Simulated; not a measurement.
**SrHgO2: energies, forces and stress near the listed structure**

A set of self-consistent runs on SrHgO2 under further strains and shifts, swapped elements, distortions that keep the symmetry, to map its energy surface near the listed cell.

Program: an electronic-structure code. Level of theory: DFT PBEsol, scalar-relativistic, plane waves, PAW. These are calculated values, not measurements.

## (1) The starting structure

It takes space group R-3m (No. 166, trigonal). Conventional cell: a = 3.848 Å, b = 3.848 Å, c = 19.125 Å, α = 90.00°, β = 90.00°, γ = 120.00°. Sr (site symmetry -3m) has 6 O at 2.53 Å as nearest neighbours. Hg (site symmetry -3m) has 2 O at 1.98 Å as nearest neighbours. Around O (site symmetry 3m) lie 1 Hg at 1.98 Å and 3 Sr at 2.53 Å.

Structure file:

```
CELL_PARAMETERS angstrom
1.92403 1.11084 6.37516
-1.92403 1.11084 6.37516
0.00000 -2.22167 6.37516
ATOMIC_POSITIONS crystal
Sr 0.50000 0.50000 0.50000
Hg 0.00000 0.00000 0.00000
O 0.10368 0.10368 0.10368
O 0.89632 0.89632 0.89632
```

The structure comes from the Materials Project (structure only).

## (2) A change within the space group

What differs from the listed cell: strain xx, yy, zz, yz, xz, xy = -6.7, -6.7, +2.3, +0.0, +0.0, +0.0 %; atoms moved by 0.15 Å root mean square, at most 0.21 Å.

Input file input.yaml:

```yaml
crystal:
  lattice:
    - [1.7954241865, 1.0365886374, 6.5228070974]
    - [-1.7954241865, 1.0365886374, 6.5228070974]
    - [0.0, -2.0731772748, 6.5228070974]
  atoms:
    - { symbol: Sr, position: [0.5, 0.5, 0.5] }
    - { symbol: Hg, position: [0.0, 0.0, 0.0] }
    - { symbol: O, position: [0.0925878346, 0.0925878346, 0.0925878346] }
    - { symbol: O, position: [0.9074121654, 0.9074121654, 0.9074121654] }
basis:
  ecutwfc: 420
kpoints:
  mp_grid: { grid: [9, 9, 9] }
hamiltonian:
  xc: pbesol
scf:
  occupations: { method: gaussian, width: 0.02 }
output:
  forces: true
  stress: true
  eigenvalues: true
```

Launch:

```sh
$ dft run input.yaml --threads 1 --pin off --max-ram 1331MiB --backend cpu --events-out ev --progress --plain --runs-dir out
```

Log:

```text
Warning: RAYON_NUM_THREADS=1 ignored (pool sized by the plan → 1); use --threads N
basis.fft_grid_basis auto: the FFT boxes are laid along the combinations [[1, 0, -1], [0, 1, -1], [0, 0, 1]] of the cell's own vectors, 3.591, 3.591 and 6.844 Å long. The dense box has 25×25×48 points. Along the cell's own vectors, as sized, it would have 48×48×48, 3.69 times as many. Of the 12 symmetry operations that the crystal satisfies within crystal.symmetry.tolerance (time reversal apart; of a slab, those that keep its plane) the dense box along the cell's own vectors carries 12, and the one as laid loses 8 of those. basis.fft_grid_basis: typed keeps the cell's own vectors: state it where this run's energies or levels are differenced outside the engine with another run's, or held beside a run that keeps those vectors.
Engine: dft, aarch64-unknown-linux-gnu
Pseudopotentials: kind: paw
Pseudopotential: Sr, paw, valence charge 10, recommended cutoff 420 eV (normal), Sr.paw
Pseudopotential: Hg, paw, valence charge 20, recommended cutoff 420 eV (normal), Hg.paw
Pseudopotential: O, paw, valence charge 6, recommended cutoff 420 eV (normal), O.paw
Functional definition: PBEsol
  exchange = pbesol_x
  correlation = pbesol_c
Crystal: 4 atoms, lattice volume = 72.838 Å³
Basis set: ecut = 420 eV, 1425 PW (Γ), FFT grids on a1−a3, a2−a3, a3, exchange–correlation on 50×50×96 points (8 copies of the dense FFT grid, shifted against one another)
Bands: 26, of which v1, the nominal top of the filled ones, is band 21 counted from 1 (20 counted from 0)
Symmetry: 12 space group operations
Space group: R-3m (ITA 166), of the structure as read, at distance tolerance 4.2e-5 Å
k-points: 85 of 729
Non-local potential: Sr, projectors of the file, l = 0: 3, l = 1: 2, l = 2: 2
Non-local potential: Hg, projectors of the file, l = 0: 3, l = 1: 2, l = 2: 2, l = 3: 1
Non-local potential: O, projectors of the file, l = 0: 2, l = 1: 2, l = 2: 1
PAW form: soft (Blöchl's): semilocal exchange-correlation on the pseudo side does not see the compensation charge
PAW frozen core: Sr, regenerated for the run's functional, and the local potential with it (the file was generated under x = pbe(κ = 0.804, μ = 0.2195149727645171), c = pbe(β = 0.06672455060314922))
PAW frozen core: Hg, regenerated for the run's functional, and the local potential with it (the file was generated under x = pbe(κ = 0.804, μ = 0.2195149727645171), c = pbe(β = 0.06672455060314922))
PAW frozen core: O, regenerated for the run's functional, and the local potential with it (the file was generated under x = pbe(κ = 0.804, μ = 0.2195149727645171), c = pbe(β = 0.06672455060314922))
PAW one-centre angular grid: Sr, 110 points (default); XC on 64 Gauss nodes
PAW one-centre angular grid: Hg, 590 points (default); XC on 64 Gauss nodes
PAW one-centre angular grid: O, 110 points (default); XC on 64 Gauss nodes
Initial density: superposition of atomic densities (neutral atoms: chi_scale 0, normalization atom), corrected by the library's trained network
Initial wavefunctions: pseudopotential atomic-orbital guess
Functional: x = pbesol(κ = 0.804, μ = 0.12345679012345678), c = pbesol(β = 0.046)
SCF iter   1: F=—  HF=-18282.949176 eV  |F-HF|=—  |Δ(HF+E_count)|=         —  Δρ=1.11e-2  dr2=7.07e-2  ethr=1.77e-3  ⟨swp⟩=8.2  Hψ=12163  notcnv=0
preconditioner: auto → Resta (q_TF=auto, 2.489 Å⁻¹)  ε∞=4.3  [insulator: Δε(μ)=2.733 eV  Ē_g=13.599 eV  σ=0.020 eV  W_gap=1.00  n_scr=22 (ndim 8)  ℏωp=24.6 eV  f_vac=0.043  D(μ)=0.00/eV (n_scr^D=0)  ε∞_Penn≈4.3]
SCF iter   2: F=—  HF=-18282.933861 eV  |F-HF|=—  |Δ(HF+E_count)|=   1.53e-2  Δρ=2.59e-3  dr2=3.79e-3  ethr=1.68e-4  ⟨swp⟩=2.3  Hψ=4622  notcnv=0  defer=85
SCF iter   3: F=—  HF=-18282.933352 eV  |F-HF|=—  |Δ(HF+E_count)|=   5.09e-4  Δρ=1.07e-3  dr2=8.68e-4  ethr=9.03e-6  ⟨swp⟩=2.0  Hψ=3385  notcnv=0
automatic band count: iteration 3 solves 25 bands in place of 26: the levels show a gap, and the empty bands left out lie too high to hold charge; the band table lists the bands solved (type scf.n_extra_bands for more)
SCF iter   4: F=—  HF=-18282.933294 eV  |F-HF|=—  |Δ(HF+E_count)|=   5.87e-5  Δρ=2.82e-4  dr2=4.34e-5  ethr=2.07e-6  ⟨swp⟩=2.4  Hψ=3218  notcnv=0
SCF iter   5: F=—  HF=-18282.933277 eV  |F-HF|=—  |Δ(HF+E_count)|=   1.63e-5  Δρ=6.03e-5  dr2=2.67e-6  ethr=1.03e-7  ⟨swp⟩=2.0  Hψ=3154  notcnv=0
SCF iter   6: F=-18282.933280 eV  HF=-18282.933280 eV  |F-HF|=9.15e-8  |Δ(HF+E_count)|=   2.50e-6  Δρ=1.11e-5  dr2=8.97e-8  ethr=2.38e-10  ⟨swp⟩=5.3  Hψ=11930  notcnv=0
SCF 1 converged in 6 iterations: F = -18282.933280 eV  dr2 = 8.97e-8
SCF converged after 6 iterations
Free energy (F): -18282.933280 eV
Harris-Foulkes:  -18282.933280 eV  (|F-HF|=9.15e-8)
Internal energy: -18282.933280 eV  (E = F + TS)
E sigma→0 (E₀):  -18282.933280 eV
Fermi energy:    9.748718 eV
--- Per-component energies (eV) ---
  E_band       = -565.112208
  E_kinetic    = 1205.414754
  E_local      = -4703.594507  (includes V_loc(G=0)·N_el)
  E_nonlocal   = 376.245407
  E_hartree    = 1863.060203
  E_xc         = -538.845462
  E_vxc        = -613.478872  (∫ρ·V_xc dr)
  E_paw        = -12749.352343  (= ΣΔE_a)
  E_vpaw       = -555.815823  (= ΣTr[D̂ρ^β])
  E_aug_tail   = 0.005879  (compensation charges beyond the density's cutoff)
  E_ewald      = -3736.400785
  E_core_change = 0.533575  (= ΣΔE_core)
  E_smearing   = -0.000000  (= −TS)
  E_closure    = 0.000000  (closes the sum)
  Σ components = -18282.933280   (vs F -18282.933280, Δ=0.00e0)
--- Forces (eV/Å), atoms counted from 1 ---
  atom   1  Sr    -0.00000000    -0.00000000     0.00000000
  atom   2  Hg    -0.00000000     0.00000000     0.00000000
  atom   3  O     -0.00000000    -0.00000000     5.34078974
  atom   4  O      0.00000000     0.00000000    -5.34078974
  max |Σ_I F_I| component: 2.66e-15 eV/Å
--- Stress (GPa, compression-positive) ---
        2.800999       0.000000       0.000000
        0.000000       2.800999      -0.000000
        0.000000      -0.000000      29.479641
  P = ⅓ Tr σ = 11.6939 GPa (116.939 kbar)
--- Band table (eV; the first three rows and the last of 85) ---
  k-point 0: bands = ["-105.8911", "-54.5958", "-54.1662", "-54.1662", "-24.4112", "-9.5352", "-8.9459", "-6.1674", "-6.1674", "-5.6006", "0.6661", "1.7061", "1.7061", "2.4220", "2.4220", "3.1518", "5.8603", "6.9410", "6.9410", "7.6598", "7.6598", "11.1837", "14.2791", "14.7021", "15.3918"]
  k-point 1: bands = ["-105.8911", "-54.5957", "-54.1669", "-54.1664", "-24.3987", "-9.5702", "-8.8798", "-6.2301", "-6.1932", "-5.6702", "0.7484", "1.6603", "1.7013", "2.3990", "2.4782", "3.3446", "5.7702", "6.7349", "6.8331", "7.7286", "7.7600", "11.4689", "14.2178", "14.7378", "15.2495"]
  k-point 2: bands = ["-105.8911", "-54.5956", "-54.1684", "-54.1668", "-24.3670", "-9.6570", "-8.7052", "-6.3798", "-6.2574", "-5.8548", "0.9526", "1.5510", "1.6889", "2.3302", "2.6252", "3.8956", "5.5744", "6.2904", "6.6140", "7.8426", "7.9562", "12.1068", "13.7697", "14.6202", "15.3863"]
  k-point 84: bands = ["-105.8911", "-54.5957", "-54.1669", "-54.1664", "-24.3985", "-9.8406", "-8.4151", "-6.1937", "-6.1680", "-6.0220", "1.0972", "1.6812", "1.7319", "2.4005", "2.4790", "3.4851", "4.9574", "6.3888", "6.4373", "8.1352", "8.2931", "13.0676", "13.2617", "14.0845", "14.8247"]
```

Wall time 8.7 s (1 thread of an Arm CPU, shared host); peak memory 0.41 GiB.

## (3) One element swapped: Sr → Ba, first probe

Against the listed cell: Ba takes all sites of Sr, and lengths are scaled by 1.026 as a first guess of the size; strain xx, yy, zz, yz, xz, xy = -0.1, -0.1, -0.1, +0.0, +0.0, +0.0 %.

Input file input.yaml:

```yaml
crystal:
  lattice:
    - [1.9730046267, 1.1391147523, 6.5374462112]
    - [-1.9730046267, 1.1391147523, 6.5374462112]
    - [0.0, -2.2782295048, 6.5374462112]
  atoms:
    - { symbol: Ba, position: [0.5, 0.5, 0.5] }
    - { symbol: Hg, position: [0.0, 0.0, 0.0] }
    - { symbol: O, position: [0.10367943, 0.10367943, 0.10367943] }
    - { symbol: O, position: [0.89632057, 0.89632057, 0.89632057] }
basis:
  ecutwfc: 420
kpoints:
  mp_grid: { grid: [6, 6, 6] }
hamiltonian:
  xc: pbesol
scf:
  occupations: { method: gaussian, width: 0.1 }
output:
  forces: true
  stress: true
  eigenvalues: true
```

Launch:

```sh
$ dft run input.yaml --threads 1 --pin off --max-ram 1331MiB --backend cpu --events-out ev --progress --plain --runs-dir out
```

Log:

```text
[... 38 lines left out ...]
SCF 1 converged in 7 iterations: F = -20653.721439 eV  dr2 = 2.78e-8
SCF converged after 7 iterations
Free energy (F): -20653.721439 eV
Harris-Foulkes:  -20653.721439 eV  (|F-HF|=1.53e-8)
Internal energy: -20653.721439 eV  (E = F + TS)
E sigma→0 (E₀):  -20653.721439 eV
Fermi energy:    7.978596 eV
--- Per-component energies (eV) ---
  E_band       = -561.282300
  E_kinetic    = 1121.060777
  E_local      = -4533.172834  (includes V_loc(G=0)·N_el)
  E_nonlocal   = 231.500045
  E_hartree    = 1876.945951
  E_xc         = -532.042214
  E_vxc        = -584.810571  (∫ρ·V_xc dr)
  E_paw        = -15244.207295  (= ΣΔE_a)
  E_vpaw       = -549.749151  (= ΣTr[D̂ρ^β])
  E_aug_tail   = 0.005756  (compensation charges beyond the density's cutoff)
  E_ewald      = -3574.362287
  E_core_change = 0.550660  (= ΣΔE_core)
  E_smearing   = -0.000000  (= −TS)
  E_closure    = -0.000000  (closes the sum)
  Σ components = -20653.721439   (vs F -20653.721439, Δ=0.00e0)
--- Forces (eV/Å), atoms counted from 1 ---
  atom   1  Ba     0.00000000     0.00000000     0.00000000
  atom   2  Hg     0.00000000    -0.00000000    -0.00000000
  atom   3  O     -0.00000000     0.00000000    -1.67380844
  atom   4  O     -0.00000000    -0.00000000     1.67380844
  max |Σ_I F_I| component: 2.22e-16 eV/Å
--- Stress (GPa, compression-positive) ---
        4.494847       0.000000       0.000000
        0.000000       4.494847       0.000000
        0.000000       0.000000      -7.411949
  P = ⅓ Tr σ = 0.5259 GPa (5.259 kbar)
--- Band table (eV; the first three rows and the last of 32) ---
  k-point 0: bands = ["-107.1587", "-55.6428", "-55.4910", "-55.4910", "-17.5680", "-9.2662", "-9.2138", "-2.3449", "-2.3449", "-2.2421", "0.2920", "0.9261", "0.9261", "1.1439", "1.1439", "2.3234", "4.8321", "5.6737", "5.6737", "6.1902", "6.1902", "8.9359", "13.4308", "13.9446", "14.1989"]
  k-point 1: bands = ["-107.1587", "-55.6428", "-55.4913", "-55.4911", "-17.5130", "-9.4033", "-9.1473", "-2.5943", "-2.4515", "-2.3770", "0.4877", "0.9232", "0.9431", "1.1239", "1.2083", "2.6867", "4.6784", "5.5818", "5.7814", "6.1285", "6.4008", "9.3379", "12.9772", "13.3078", "14.0836"]
  k-point 2: bands = ["-107.1587", "-55.6427", "-55.4918", "-55.4912", "-17.3987", "-9.6500", "-9.0443", "-3.0345", "-2.6497", "-2.5862", "0.8034", "0.9120", "0.9694", "1.0871", "1.3426", "3.5769", "4.4975", "5.2512", "5.4038", "6.7141", "6.8135", "9.7795", "11.4776", "12.5188", "14.3666"]
  k-point 31: bands = ["-107.1587", "-55.6428", "-55.4910", "-55.4910", "-17.5657", "-9.6373", "-8.8059", "-2.4017", "-2.3536", "-2.3536", "0.5799", "0.9873", "0.9873", "1.1457", "1.1457", "2.5114", "4.1308", "5.0925", "5.0925", "6.8084", "6.8084", "9.9215", "11.6053", "14.0222", "14.0836"]
```

Run time: 4.8 s. Hardware: 1 thread of an Arm CPU, shared host; peak memory 0.37 GiB.

## (4) One element swapped: Sr → Ba

input.yaml: that of step 3 with these lines changed.

```diff
@@ -13,3 +13,3 @@
 kpoints:
-  mp_grid: { grid: [6, 6, 6] }
+  mp_grid: { grid: [9, 9, 9] }
 hamiltonian:
@@ -17,3 +17,3 @@
 scf:
-  occupations: { method: gaussian, width: 0.1 }
+  occupations: { method: gaussian, width: 0.02 }
 output:
```

Launch:

```sh
$ dft run input.yaml --threads 1 --pin off --max-ram 1331MiB --backend cpu --events-out ev --progress --plain --runs-dir out
```

Log:

```text
Warning: RAYON_NUM_THREADS=1 ignored (pool sized by the plan → 1); use --threads N
basis.fft_grid_basis auto: the FFT boxes are laid along the combinations [[1, 0, -1], [0, 1, -1], [0, 0, 1]] of the cell's own vectors, 3.946, 3.946 and 6.923 Å long. The dense box has 27×27×48 points. Along the cell's own vectors, as sized, it would have 48×48×48, 3.16 times as many. Of the 12 symmetry operations that the crystal satisfies within crystal.symmetry.tolerance (time reversal apart; of a slab, those that keep its plane) the dense box along the cell's own vectors carries 12, and the one as laid loses 8 of those. basis.fft_grid_basis: typed keeps the cell's own vectors: state it where this run's energies or levels are differenced outside the engine with another run's, or held beside a run that keeps those vectors.
[... 2 set-up lines as earlier in the session ...]
Pseudopotential: Ba, paw, valence charge 10, recommended cutoff 420 eV (normal), Ba.paw
[... 5 set-up lines as earlier in the session ...]
Crystal: 4 atoms, lattice volume = 88.157 Å³
Basis set: ecut = 420 eV, 1749 PW (Γ), FFT grids on a1−a3, a2−a3, a3, exchange–correlation on 54×54×96 points (8 copies of the dense FFT grid, shifted against one another)
Bands: 26, of which v1, the nominal top of the filled ones, is band 21 counted from 1 (20 counted from 0)
[... 1 set-up line as earlier in the session ...]
Space group: R-3m (ITA 166), of the structure as read, at distance tolerance 4.5e-5 Å
k-points: 85 of 729
Non-local potential: Ba, projectors of the file, l = 0: 3, l = 1: 2, l = 2: 2, l = 3: 2
[... 3 set-up lines as earlier in the session ...]
PAW frozen core: Ba, regenerated for the run's functional, and the local potential with it (the file was generated under x = pbe(κ = 0.804, μ = 0.2195149727645171), c = pbe(β = 0.06672455060314922))
[... 2 set-up lines as earlier in the session ...]
PAW one-centre angular grid: Ba, 194 points (default); XC on 64 Gauss nodes
[... 5 set-up lines as earlier in the session ...]
SCF iter   1: F=—  HF=-20653.745585 eV  |F-HF|=—  |Δ(HF+E_count)|=         —  Δρ=1.14e-2  dr2=1.06e-1  ethr=1.77e-3  ⟨swp⟩=8.4  Hψ=11670  notcnv=0
preconditioner: auto → Resta (q_TF=auto, 2.411 Å⁻¹)  ε∞=4.7  [insulator: Δε(μ)=1.883 eV  Ē_g=11.638 eV  σ=0.020 eV  W_gap=1.00  n_scr=22 (ndim 8)  ℏωp=22.4 eV  f_vac=0.110  D(μ)=0.00/eV (n_scr^D=0)  ε∞_Penn≈4.7]
SCF iter   2: F=—  HF=-20653.723318 eV  |F-HF|=—  |Δ(HF+E_count)|=   2.23e-2  Δρ=3.69e-3  dr2=1.29e-2  ethr=2.51e-4  ⟨swp⟩=2.8  Hψ=5016  notcnv=0  defer=85
SCF iter   3: F=—  HF=-20653.721315 eV  |F-HF|=—  |Δ(HF+E_count)|=   2.00e-3  Δρ=1.00e-3  dr2=1.82e-3  ethr=3.07e-5  ⟨swp⟩=2.1  Hψ=3172  notcnv=0
automatic band count: iteration 3 solves 25 bands in place of 26: the levels show a gap, and the empty bands left out lie too high to hold charge; the band table lists the bands solved (type scf.n_extra_bands for more)
SCF iter   4: F=—  HF=-20653.721285 eV  |F-HF|=—  |Δ(HF+E_count)|=   3.01e-5  Δρ=3.05e-4  dr2=1.40e-4  ethr=4.34e-6  ⟨swp⟩=2.2  Hψ=3968  notcnv=0
SCF iter   5: F=—  HF=-20653.721332 eV  |F-HF|=—  |Δ(HF+E_count)|=   4.71e-5  Δρ=8.31e-5  dr2=8.07e-6  ethr=3.33e-7  ⟨swp⟩=2.3  Hψ=3705  notcnv=0
SCF iter   6: F=—  HF=-20653.721313 eV  |F-HF|=—  |Δ(HF+E_count)|=   1.97e-5  Δρ=1.99e-5  dr2=4.12e-7  ethr=1.92e-8  ⟨swp⟩=2.0  Hψ=3562  notcnv=0
SCF iter   7: F=-20653.721313 eV  HF=-20653.721313 eV  |F-HF|=1.62e-8  |Δ(HF+E_count)|=   6.39e-7  Δρ=5.07e-6  dr2=2.58e-8  ethr=2.38e-10  ⟨swp⟩=8.1  Hψ=10921  notcnv=0
SCF 1 converged in 7 iterations: F = -20653.721313 eV  dr2 = 2.58e-8
SCF converged after 7 iterations
Free energy (F): -20653.721313 eV
Harris-Foulkes:  -20653.721313 eV  (|F-HF|=1.62e-8)
Internal energy: -20653.721313 eV  (E = F + TS)
E sigma→0 (E₀):  -20653.721313 eV
Fermi energy:    7.963841 eV
--- Per-component energies (eV) ---
  E_band       = -561.282366
  E_kinetic    = 1121.063106
  E_local      = -4533.172218  (includes V_loc(G=0)·N_el)
  E_nonlocal   = 231.497812
  E_hartree    = 1876.945365
  E_xc         = -532.042796
  E_vxc        = -584.811334  (∫ρ·V_xc dr)
  E_paw        = -15244.206713  (= ΣΔE_a)
  E_vpaw       = -549.748623  (= ΣTr[D̂ρ^β])
  E_aug_tail   = 0.005756  (compensation charges beyond the density's cutoff)
  E_ewald      = -3574.362287
  E_core_change = 0.550660  (= ΣΔE_core)
  E_smearing   = -0.000000  (= −TS)
  E_closure    = -0.000000  (closes the sum)
  Σ components = -20653.721313   (vs F -20653.721313, Δ=0.00e0)
--- Forces (eV/Å), atoms counted from 1 ---
  atom   1  Ba    -0.00000000     0.00000000    -0.00000000
  atom   2  Hg    -0.00000000     0.00000000    -0.00000000
  atom   3  O      0.00000000     0.00000000    -1.67371279
  atom   4  O      0.00000000    -0.00000000     1.67371279
  max |Σ_I F_I| component: 4.44e-16 eV/Å
--- Stress (GPa, compression-positive) ---
        4.494616       0.000000       0.000000
        0.000000       4.494616       0.000000
        0.000000       0.000000      -7.411488
  P = ⅓ Tr σ = 0.5259 GPa (5.259 kbar)
--- Band table (eV; the first three rows and the last of 85) ---
  k-point 0: bands = ["-107.1586", "-55.6427", "-55.4909", "-55.4909", "-17.5680", "-9.2662", "-9.2138", "-2.3449", "-2.3449", "-2.2422", "0.2921", "0.9261", "0.9261", "1.1439", "1.1439", "2.3234", "4.8321", "5.6736", "5.6736", "6.1901", "6.1901", "8.9359", "13.4308", "13.9446", "14.1988"]
  k-point 1: bands = ["-107.1586", "-55.6427", "-55.4911", "-55.4910", "-17.5424", "-9.3359", "-9.1771", "-2.4626", "-2.3955", "-2.3108", "0.3876", "0.9253", "0.9344", "1.1351", "1.1739", "2.4889", "4.7451", "5.6303", "5.8534", "6.0375", "6.2890", "9.1391", "13.1876", "13.7016", "14.1162"]
  k-point 2: bands = ["-107.1586", "-55.6427", "-55.4914", "-55.4911", "-17.4764", "-9.4839", "-9.1134", "-2.7470", "-2.5183", "-2.4506", "0.6013", "0.9194", "0.9527", "1.1098", "1.2514", "2.9463", "4.6159", "5.5231", "5.5928", "6.3363", "6.5367", "9.5428", "12.7074", "12.7945", "14.1026"]
  k-point 84: bands = ["-107.1586", "-55.6427", "-55.4911", "-55.4910", "-17.5404", "-9.6195", "-8.8694", "-2.4645", "-2.4019", "-2.3918", "0.5597", "0.9529", "0.9817", "1.1364", "1.1756", "2.6138", "4.2481", "5.1591", "5.2903", "6.6681", "6.8013", "9.8354", "11.8921", "13.6164", "14.0444"]
```

It took 12 s on 1 thread of an Arm CPU, shared host; peak memory 0.45 GiB.

(Part 1 of 2 ends here.)
